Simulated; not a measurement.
# TlBF₄, one structure, two calculations

Cell: a Materials Project structure (computed, not necessarily an observed phase).

```yaml
crystal:
  lattice:
    - [9.07305, 0.00000, 0.00000]
    - [0.00000, 5.53944, 0.00000]
    - [0.00000, 0.00000, 7.25346]
  atoms:
    - { symbol: Tl, position: [0.68532, 0.25000, 0.33704] }
    - { symbol: Tl, position: [0.31468, 0.75000, 0.66296] }
    - { symbol: Tl, position: [0.81468, 0.75000, 0.83704] }
    - { symbol: Tl, position: [0.18532, 0.25000, 0.16296] }
    - { symbol: B, position: [0.06186, 0.25000, 0.69242] }
    - { symbol: B, position: [0.56186, 0.25000, 0.80758] }
    - { symbol: B, position: [0.43814, 0.75000, 0.19242] }
    - { symbol: B, position: [0.93814, 0.75000, 0.30758] }
    - { symbol: F, position: [0.42335, 0.54293, 0.30559] }
    - { symbol: F, position: [0.92335, 0.95707, 0.19441] }
    - { symbol: F, position: [0.07665, 0.45707, 0.80559] }
    - { symbol: F, position: [0.57665, 0.04293, 0.69441] }
    - { symbol: F, position: [0.17518, 0.25000, 0.56034] }
    - { symbol: F, position: [0.82482, 0.75000, 0.43966] }
    - { symbol: F, position: [0.32482, 0.75000, 0.06034] }
    - { symbol: F, position: [0.67518, 0.25000, 0.93966] }
    - { symbol: F, position: [0.92304, 0.25000, 0.60917] }
    - { symbol: F, position: [0.07696, 0.75000, 0.39083] }
    - { symbol: F, position: [0.57696, 0.75000, 0.10917] }
    - { symbol: F, position: [0.42304, 0.25000, 0.89083] }
    - { symbol: F, position: [0.07665, 0.04293, 0.80559] }
    - { symbol: F, position: [0.92335, 0.54293, 0.19441] }
    - { symbol: F, position: [0.42335, 0.95707, 0.30559] }
    - { symbol: F, position: [0.57665, 0.45707, 0.69441] }
```

Atoms are numbered from 1 in the order listed; like atoms form one site, named after its first atom.

First run. Computed with an electronic-structure code: DFT, PBE, plane waves and PAW, scalar-relativistic, 420 eV cutoff, Γ-centred 3×5×4 k-points, Fermi–Dirac smearing 0.02 eV.

| site | atom | V_zz (10²¹ V/m²) | η |
| --- | --- | --- | --- |
| Tl | 1 | -2.60 | 0.39 |
| B | 5 | -0.16 | 0.71 |
| F9 | 9 | 13.69 | 0.02 |
| F13 | 13 | 14.33 | 0.01 |
| F17 | 17 | 14.85 | 0.00 |

Second run. The same atoms and settings, except that spin–orbit coupling is included (fully relativistic PAW files).

(1) Given the first result, estimate the second.

Answers

(1) 

```tsv
site	atom	V_zz	η	change of V_zz
Tl	1	-2.76	0.39	-0.16
B	5	-0.16	0.71	0.00
F9	9	13.67	0.02	-0.02
F13	13	14.33	0.01	0.00
F17	17	14.86	0.00	+0.01
```

The largest change of V_zz is on Tl, from -2.60 to -2.76. In per cent, |V_zz| changes by +6 on Tl, 0 on F (all sites that start above 0.5).

Of two timed runs behind this (inputs of 24 atoms), the shorter needed 91 s of wall time and the longer 16 min, on one thread of Arm Neoverse V1. Launch command: `dft run input.yaml --threads 1 --pin off --max-ram 3072MiB --backend cpu --events-out ev --progress --plain --runs-dir out`. The hosts were shared, and the program was a development build.
